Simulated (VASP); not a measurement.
# Si (a cell with a defect) in VASP: further runs

Runs on Si (a cell with a defect). Level: PBEsol. Tasks: single point.

Everything below comes from runs of VASP 6.6.1. Logs are shortened: lines on timing, memory, paths and dates and some standing lists are left out, and cuts for length are marked.

### 1 The structure

The cell holds a defect, 23 atoms: a = 11.534 Å, b = 7.689 Å, c = 7.689 Å, α = 60.00°, β = 60.00°, γ = 60.00°.

### 2 Single point, PBEsol, collinear spin, ferromagnetic start

INCAR

```
SYSTEM = Si
  ALGO = Normal
  EDIFF = 1E-5
  ENCUT = 350
  GGA = PS
  ISIF = 2
  ISMEAR = 0
  ISPIN = 2
  KPAR = 4
  LASPH = .TRUE.
  LCHARG = .FALSE.
  LORBIT = 11
  LREAL = Auto
  LWAVE = .FALSE.
  MAGMOM = 0 0 0 0 0 0 0 0 0 0 0 0.75 0.75 0.75 0 0 0 0 0 0.75 0 0 0
  NELECT = 91.0
  NELM = 120
  PREC = Accurate
  SIGMA = 0.03
```

KPOINTS

```
k-points
0
G
  2 3 3
  0 0 0
```

POSCAR

```
Si
1.0
    0.0000000000      8.1555000000      8.1555000000
    5.4370000000      0.0000000000      5.4370000000
    5.4370000000      5.4370000000      0.0000000000
Si
23
Direct
    0.0000000000      0.0000000000      0.5000000000
    0.0000000000      0.5000000000      0.0000000000
    0.0000000000      0.5000000000      0.5000000000
    0.3333330000      0.0000000000      0.0000000000
    0.3333330000      0.0000000000      0.5000000000
    0.3333330000      0.5000000000      0.0000000000
    0.3333330000      0.5000000000      0.5000000000
    0.6666670000      0.0000000000      0.0000000000
    0.6666670000      0.0000000000      0.5000000000
    0.6666670000      0.5000000000      0.0000000000
    0.6666670000      0.5000000000      0.5000000000
    0.0833333333      0.1250000000      0.1250000000
    0.0833333333      0.1250000000      0.6250000000
    0.0833333333      0.6250000000      0.1250000000
    0.0833333333      0.6250000000      0.6250000000
    0.4166663333      0.1250000000      0.1250000000
    0.4166663333      0.1250000000      0.6250000000
    0.4166663333      0.6250000000      0.1250000000
    0.4166663333      0.6250000000      0.6250000000
    0.7500003333      0.1250000000      0.1250000000
    0.7500003333      0.1250000000      0.6250000000
    0.7500003333      0.6250000000      0.1250000000
    0.7500003333      0.6250000000      0.6250000000
```

Potentials or basis: VASP PAW PBE potentials, release 64 (Si).

On the command line:

```bash
cat potpaw_PBE.64/Si/POTCAR > POTCAR
mpirun -np 4 vasp_std > vasp.out
```

OUTCAR:

```text
SYSTEM = Si
   EDIFF = 1E-5
   ENCUT = 350
   GGA = PS
   ISIF = 2
   ISMEAR = 0
   ISPIN = 2
   LASPH = .TRUE.
   LORBIT = 11
   LREAL = Auto
   NELECT = 91.0
   NELM = 120
   PREC = Accurate

 ion  position               nearest neighbor table
   1  0.000  0.000  0.500-  21 2.35  13 2.35  15 2.35  12 2.35
   2  0.000  0.500  0.000-  22 2.35  14 2.35  12 2.35  15 2.35
   3  0.000  0.500  0.500-  23 2.35  15 2.35  13 2.35  14 2.35
   4  0.333  0.000  0.000-  12 2.35  16 2.35  18 2.35  17 2.35
   5  0.333  0.000  0.500-  13 2.35  17 2.35  19 2.35  16 2.35
   6  0.333  0.500  0.000-  14 2.35  18 2.35  16 2.35  19 2.35
   7  0.333  0.500  0.500-  15 2.35  19 2.35  17 2.35  18 2.35
   8  0.667  0.000  0.000-  20 2.35  21 2.35  22 2.35  16 2.35
   9  0.667  0.000  0.500-  21 2.35  20 2.35  23 2.35  17 2.35
  10  0.667  0.500  0.000-  22 2.35  20 2.35  23 2.35  18 2.35
  11  0.667  0.500  0.500-  23 2.35  22 2.35  21 2.35  19 2.35
  12  0.083  0.125  0.125-   4 2.35   2 2.35   1 2.35
  13  0.083  0.125  0.625-   5 2.35   1 2.35   3 2.35
  14  0.083  0.625  0.125-   6 2.35   2 2.35   3 2.35
  15  0.083  0.625  0.625-   7 2.35   3 2.35   1 2.35   2 2.35
  16  0.417  0.125  0.125-   4 2.35   6 2.35   5 2.35   8 2.35
  17  0.417  0.125  0.625-   5 2.35   7 2.35   4 2.35   9 2.35
  18  0.417  0.625  0.125-   6 2.35   4 2.35   7 2.35  10 2.35
  19  0.417  0.625  0.625-   7 2.35   5 2.35   6 2.35  11 2.35
  20  0.750  0.125  0.125-   8 2.35   9 2.35  10 2.35
  21  0.750  0.125  0.625-   1 2.35   9 2.35   8 2.35  11 2.35
  22  0.750  0.625  0.125-   2 2.35  10 2.35   8 2.35  11 2.35
  23  0.750  0.625  0.625-   3 2.35  11 2.35  10 2.35   9 2.35

  LATTYP: Found a face centered orthorhombic cell.
 ALAT       =     7.6890791386
 B/A-ratio  =     1.7320508076
 C/A-ratio  =     2.4494897428

  Lattice vectors:

 A1 = (   0.0000000000,   8.1555000000,   8.1555000000)
 A2 = (  -5.4370000000,   2.7185000000,   8.1555000000)
 A3 = (   5.4370000000,   0.0000000000,   5.4370000000)

Analysis of symmetry for initial positions (statically):
=====================================================================
 Subroutine PRICEL returns:
 Original cell was already a primitive cell.

 Routine SETGRP: Setting up the symmetry group for a
 face centered orthorhombic supercell.

 Subroutine GETGRP returns: Found  2 space group operations
 (whereof  2 operations were pure point group operations)
 out of a pool of  8 trial point group operations.

The static configuration has the point symmetry C_1h.

Analysis of symmetry for dynamics (positions and initial velocities):
=====================================================================
 Subroutine PRICEL returns:
 Original cell was already a primitive cell.

 Routine SETGRP: Setting up the symmetry group for a
 face centered orthorhombic supercell.

 Subroutine GETGRP returns: Found  2 space group operations
 (whereof  2 operations were pure point group operations)
 out of a pool of  8 trial point group operations.

The dynamic configuration has the point symmetry C_1h.

Analysis of structural, dynamic, and magnetic symmetry:
=====================================================================
 Subroutine PRICEL returns:
 Original cell was already a primitive cell.

 Routine SETGRP: Setting up the symmetry group for a
 face centered orthorhombic supercell.

 Subroutine GETGRP returns: Found  2 space group operations
 (whereof  2 operations were pure point group operations)
 out of a pool of  8 trial point group operations.

The overall configuration has the point symmetry C_1h.

 Subroutine INISYM returns: Found  2 space group operations
 (whereof  2 operations are pure point group operations),
 and found     1 'primitive' translations

----------------------------------------------------------------------------------------

                                     Primitive cell

  volume of cell :     482.1690

  direct lattice vectors                    reciprocal lattice vectors
     0.000000000  8.155500000  8.155500000    -0.061308320  0.061308320  0.061308320
     5.437000000  0.000000000  5.437000000     0.091962479 -0.091962479  0.091962479
     5.437000000  5.437000000  0.000000000     0.091962479  0.091962479 -0.091962479

[... 97 lines left out ...]
   dimension x,y,z NGXF=   140 NGYF=   96 NGZF=   96
   ions per type =              23
   NGX,Y,Z   is equivalent  to a cutoff of  10.09, 10.38, 10.38 a.u.
   NGXF,Y,Z  is equivalent  to a cutoff of  20.18, 20.76, 20.76 a.u.
 SYSTEM =  Si
   PREC   = accura    normal or accurate (medium, high low for compatibility)
   ISTART =      0    job   : 0-new  1-cont  2-samecut
   ICHARG =      2    charge: 1-file 2-atom 10-const
   ISPIN  =      2    spin polarized calculation?
   LNONCOLLINEAR =      F non collinear calculations
   LSORBIT =      F    spin-orbit coupling
   LASPH  =      T    aspherical Exc in radial PAW
   ENCUT  =  350.0 eV  25.72 Ry    5.07 a.u.  17.59 11.73 11.73*2*pi/ulx,y,z
   NELM   =    120;   NELMIN=  2; NELMDL= -5     # of ELM steps
   EDIFF  = 0.1E-04   stopping-criterion for ELM
   LREAL  =      T    real-space projection
   EDIFFG = 0.1E-03   stopping-criterion for IOM
   NSW    =      0    number of steps for IOM
   IBRION =     -1    ionic relax: 0-MD 1-quasi-New 2-CG
   NFREE  =      0    steps in history (QN), initial steepest desc. (CG)
   ISIF   =      2    stress and relaxation
   ISYM   =      2    0-nonsym 1-usesym 2-fastsym
   POTIM  = 0.5000    time-step for ionic-motion
   TEBEG  =    0.0;   TEEND  =   0.0 temperature during run
   PSTRESS=    0.0 pullay stress
   NELECT =      91.0000    total number of electrons
   NUPDOWN=      -1.0000    fix difference up-down
   EMIN   =  10.00;   EMAX   =-10.00  energy-range for DOS
   EFERMI =   0.00;   METHOD = LEGACY
   ISMEAR =     0;   SIGMA  =   0.03  broadening in eV -4-tet -1-fermi 0-gaus
   EFERMI_NEDOS =   21; number of points for ismear=-14 and -15
   IALGO  =     38    algorithm
   IMIX   =      4    mixing-type and parameters
     AMIX     =   0.40;   BMIX     =  1.00
     AMIX_MAG =   1.60;   BMIX_MAG =  1.00
  volume/ion in A,a.u.               =      20.96       141.47
  Fermi-wavevector in a.u.,A,eV,Ry     =   0.939050  1.774548 11.997829  0.881816
  Thomas-Fermi vector in A             =   2.066324
   LORBIT       =     11    0 simple, 1 ext, 2 COOP (PROOUT), +10 PAW based schemes
   GGA     = PS    functional components
   LHFCALC =     F    Hartree Fock is set to
   AEXX    =    0.0000 exact exchange contribution
   IVDW    =     0    specifies the selected vdW correction
   LEPSILON=     F    determine dielectric tensor
   LRPA    =     F    only Hartree local field effects (RPA)
 spin polarized calculation
 Gauss-broadening in eV      SIGMA  =   0.03
  energy-cutoff  :      350.00
  volume of cell :      482.17
 maximum number of plane-waves:      7219
   NGX = 35   NGY = 23   NGZ = 23

 number of electron      90.9999991 magnetization       0.1651454

 Free energy of the ion-electron system (eV)
  ---------------------------------------------------
  ext. energy  EPLUGINS =         0.00000000
  ---------------------------------------------------
  free energy    TOTEN  =      -133.86746918 eV

  energy without entropy =     -133.86389921  energy(sigma->0) =     -133.86568420

 E-fermi :   5.0479     XC(G=0):  -9.3424

 val. band max:        5.0434357660   @ k =   0.0000   0.0000   0.0000
 cond. band min:       5.0577354667   @ k =   0.5000   0.3333   0.3333
 fundamental gap:      0.0142997008
 Fermi energy:         5.0478517332

 spin component 1

 k-point     1 :       0.0000    0.0000    0.0000
  band No.  band energies     occupation
      1      -6.4860      1.00000
      2      -5.1769      1.00000
      3      -5.0635      1.00000
      4      -4.2562      1.00000
      5      -4.1964      1.00000
      6      -4.0961      1.00000
[... 469 lines left out ...]
     56       8.5617      0.00000
     57       8.7219      0.00000
 Fermi energy:         5.0478517332

 spin component 2

 k-point     1 :       0.0000    0.0000    0.0000
  band No.  band energies     occupation
      1      -6.4810      1.00000
      2      -5.1735      1.00000
      3      -5.0562      1.00000
      4      -4.2523      1.00000
      5      -4.1875      1.00000
      6      -4.0905      1.00000
[... 469 lines left out ...]
     56       8.5680      0.00000
     57       8.7284      0.00000
 [bands above 57 left out]

------------------------ aborting loop because EDIFF is reached ----------------------------------------

  FORCE on cell =-STRESS in cart. coord.  units (eV):
  Direction    XX          YY          ZZ          XY          YZ          ZX
  --------------------------------------------------------------------------------------
  -------------------------------------------------------------------------------------
  Total      -13.8732941    -12.3186190    -12.3186190      0.5937425      0.2669484      0.5937425
  in kB      -46.0989383    -40.9329790    -40.9329790      1.9729200      0.8870306      1.9729200
  external PRESSURE =     -42.6549655 kB  Pullay stress =       0.0000000 kB

 VOLUME and BASIS-vectors are now :
 -----------------------------------------------------------------------------
  energy-cutoff  :      350.00
  volume of cell :      482.17
      direct lattice vectors                 reciprocal lattice vectors
     0.000000000  8.155500000  8.155500000    -0.061308320  0.061308320  0.061308320
     5.437000000  0.000000000  5.437000000     0.091962479 -0.091962479  0.091962479
     5.437000000  5.437000000  0.000000000     0.091962479  0.091962479 -0.091962479

 POSITION                                       TOTAL-FORCE (eV/Angst)
 -----------------------------------------------------------------------------------
      2.71850      2.71850      0.00000        -0.028604      0.044059     -0.232851
      2.71850      0.00000      2.71850        -0.028604     -0.232851      0.044059
      5.43700      2.71850      2.71850         0.304312     -0.013072     -0.013072
      0.00000      2.71850      2.71850        -0.121887     -0.043813     -0.043813
      2.71850      5.43700      2.71850         0.095809      0.205700     -0.127303
      2.71850      2.71850      5.43700         0.095809     -0.127303      0.205700
[... 15 lines left out ...]
      4.07775      6.79625      9.51475         0.066035     -0.015434     -0.113022
      6.79625      9.51475      9.51475         0.030424     -0.018852     -0.018852
 -----------------------------------------------------------------------------------
    total drift:                                0.001672     -0.000238     -0.000238

  FREE ENERGIE OF THE ION-ELECTRON SYSTEM (eV)
  ---------------------------------------------------
  free  energy   TOTEN  =      -133.8674691832 eV

  energy  without entropy=     -133.8638992134  energy(sigma->0) =     -133.86568420

 total charge

# of ion       s       p       d       tot
------------------------------------------
    1        0.755   0.914   0.000   1.668
    2        0.755   0.914   0.000   1.668
    3        0.754   0.917   0.000   1.671
    4        0.755   0.919   0.000   1.674
    5        0.752   0.923   0.000   1.676
    6        0.752   0.923   0.000   1.676
[... 15 lines left out ...]
   22        0.751   0.926   0.000   1.678
   23        0.750   0.928   0.000   1.679
--------------------------------------------------
tot         17.499  20.749   0.000  38.248

 magnetization (x)

# of ion       s       p       d       tot
------------------------------------------
    1        0.001   0.001   0.000   0.001
    2        0.001   0.001   0.000   0.001
    3       -0.000  -0.000   0.000  -0.000
    4        0.000   0.002   0.000   0.002
    5        0.000   0.000   0.000   0.000
    6        0.000   0.000   0.000   0.000
[... 15 lines left out ...]
   22        0.000   0.000   0.000   0.000
   23        0.000   0.001   0.000   0.001
--------------------------------------------------
tot          0.013   0.046   0.000   0.059
```

Wall time 81 s (4 MPI ranks of Intel Xeon 6975P-C (Granite Rapids), shared host); peak memory 0.59 GiB.

What came out:

| Property | Result |
| --- | --- |
| Free energy | -133.8675 eV |
| Largest force | 0.557 eV/Å |
| Band gap on the k mesh | none (metal or under the smearing width) |
| Net moment | 0.17 μB per cell |
| Site moments | Si +0.00, -0.00, +0.03, +0.01 μB |
| Valence electrons inside the program's atomic spheres | Si 1.67, 1.68, 1.61 |

Forces in eV/Å, atoms in the order of the input:
```
Si  -0.029  0.044 -0.233
Si  -0.029 -0.233  0.044
Si   0.304 -0.013 -0.013
Si  -0.122 -0.044 -0.044
Si   0.096  0.206 -0.127
Si   0.096 -0.127  0.206
Si  -0.007  0.001  0.001
Si  -0.236  0.357  0.357
Si  -0.215  0.219  0.178
Si  -0.215  0.178  0.219
Si  -0.016  0.005  0.005
Si   0.111  0.007  0.007
Si  -0.052 -0.213  0.040
Si  -0.052  0.040 -0.213
Si  -0.028  0.034  0.034
Si   0.287 -0.149 -0.149
Si   0.037 -0.201  0.060
Si   0.037  0.060 -0.201
Si  -0.041 -0.006 -0.006
Si  -0.090 -0.015 -0.015
Si   0.066 -0.113 -0.015
Si   0.066 -0.015 -0.113
Si   0.030 -0.019 -0.019
```

Caveat: the cell is charged against a uniform background, so pressure and absolute levels hang on convention; the PAW data sets were made with another functional, which shifts forces and pressure a little; the cell was measured hot, at 618 K.

(Continued in part 2 of 2.)
